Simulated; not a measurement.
## CdO2: the effect of functional

CdO2:

```xyz
3
Lattice="3.4762 0.0000 0.0000 -1.7381 3.0105 0.0000 0.0000 0.0000 4.1481" Properties=species:S:1:pos:R:3 pbc="T T T"
Cd    0.0000    0.0000    0.0000
O     0.0000    2.0070    1.0130
O     1.7381    1.0035    3.1350
```

The cell comes from a database or a generator and needn't be the stable form of this composition.

Alike in all runs:

| Property | Result |
| --- | --- |
| Program | unnamed code |
| Task | band structure |
| Potentials or basis | all-electron LAPW, scalar-relativistic |
| Cutoff | 311 eV (chosen from the basis error) |
| Basis error allowed | 0.002 eV/atom |
| k mesh | 9 × 9 × 7 |
| Occupations | fermi-dirac, width 0.05 eV |
| Spin | no spin polarisation |

| functional | pressure (GPa) | largest force (eV/Å) |
| --- | --- | --- |
| PBEsol | -10.5 | 0.31 |
| LDA | -14.9 | 0.49 |
| r2SCAN | ? | ? |

Problem. What does the run with functional r2SCAN give?

Solution. Pressure -9.8 GPa; largest force 0.25 eV/Å.

Wall time of the runs with 3 atoms in the input: LDA band structure, 12 s; PBEsol band structure, 13 s; r2SCAN band structure, 17 s. They ran on 2 threads of Intel Xeon Platinum 8488C (Sapphire Rapids). The times give a sense of scale, and aren't a controlled comparison. The hosts were shared, and the program was a development build.
